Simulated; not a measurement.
**Trial inputs on AuCN**

The reference input for the program (plane-wave DFT with PAW):

```yaml
crystal:
  lattice:
    - [3.661579871, 0.0, 0.0]
    - [-1.8307899355, 3.1710211862, 0.0]
    - [0.0, 0.0, 5.113458]
  atoms:
    - { symbol: C, position: [0.0, 0.0, 0.39928] }
    - { symbol: Au, position: [0.0, 0.0, 0.019144] }
    - { symbol: "N", position: [0.0, 0.0, 0.627577] }
basis:
  ecutwfc: 420
kpoints:
  mp_grid: { grid: [6, 6, 4] }
hamiltonian:
  xc: pbe
scf:
  occupations: { method: gaussian, width: 0.1 }
output:
  forces: true
  stress: true
  eigenvalues: true
```

Command:

```bash
dft run input.yaml --threads 1 --pin off --max-ram 1331MiB --backend cpu --events-out ev --progress --plain --runs-dir out
```

The run converges in 7 SCF iterations on 21 irreducible k-points: pressure -0.92 GPa, largest force 0.195 eV/Å, gap on the sampled k-points 1.85 eV.

Settings here are deliberately varied, not converged. Each trial's input is given as a difference from the reference's; energies are extrapolated to zero smearing where there is one, and pressure is positive in compression.

Trial 1:

```diff
 basis:
+  ecutrho_ratio: 3
 scf:
-  occupations: { method: gaussian, width: 0.1 }
+  occupations: { method: fixed }
+  n_extra_bands: 0
+  max_iter: 93
```

The run converges in 8 SCF iterations on 21 irreducible k-points: energy 0.07 meV per atom below the reference, pressure -0.92 GPa, largest force 0.195 eV/Å, gap on the sampled k-points 1.85 eV. It warns that the density cutoff lies under the recommended one.

Trial 2 (atoms moved):

```diff
 crystal:
   atoms:
-    - { symbol: C, position: [0.0, 0.0, 0.39928] }
-    - { symbol: Au, position: [0.0, 0.0, 0.019144] }
-    - { symbol: "N", position: [0.0, 0.0, 0.627577] }
+    - { symbol: C, position: [0.046682165, 0.0386507579, 0.362272669] }
+    - { symbol: Au, position: [-0.0137142499, -0.0021557921, -0.025914062] }
+    - { symbol: "N", position: [-0.0148087338, -0.0698299296, 0.6574050993] }
 kpoints:
-  mp_grid: { grid: [6, 6, 4] }
+  mp_grid: { grid: [3, 3, 4] }
 scf:
-  occupations: { method: gaussian, width: 0.1 }
+  occupations: { method: gaussian }
```

The run converges in 9 SCF iterations on 19 irreducible k-points: energy 1.76 eV per atom above the reference, pressure 1.87 GPa, largest force 23.392 eV/Å, gap on the sampled k-points 0.38 eV.

Trial 3:

```diff
 basis:
-  ecutwfc: 420
+  ecutwfc: "14 Ha"
 hamiltonian:
-  xc: pbe
+  xc: pbesol
 scf:
+  mixing: { algorithm: broyden, beta: 0.2 }
+  max_iter: 98
```

The run converges in 10 SCF iterations on 21 irreducible k-points: pressure -3.61 GPa, largest force 0.115 eV/Å, gap on the sampled k-points 1.78 eV. It warns that the cutoff lies under the recommended one, 420 eV for these potentials.

Trial 4:

```diff
 kpoints:
-  mp_grid: { grid: [6, 6, 4] }
+  mp_grid: { grid: [7, 3, 1] }
 hamiltonian:
+  dispersion: d3bj
```

The run converges in 8 SCF iterations on 11 irreducible k-points: pressure -9.14 GPa, largest force 4.646 eV/Å, gap on the sampled k-points 4.55 eV. It warns that the mesh lowers the symmetry.

Wall time of the runs with 3 atoms in the input: PBE+D3(BJ) single point, 2.6 s; PBEsol single point, 3.7 s; PBE single point (3 runs), 1.9 to 4.2 s each. They ran on one thread (processor not recorded). This isn't a like-for-like benchmark. The program was a development build.
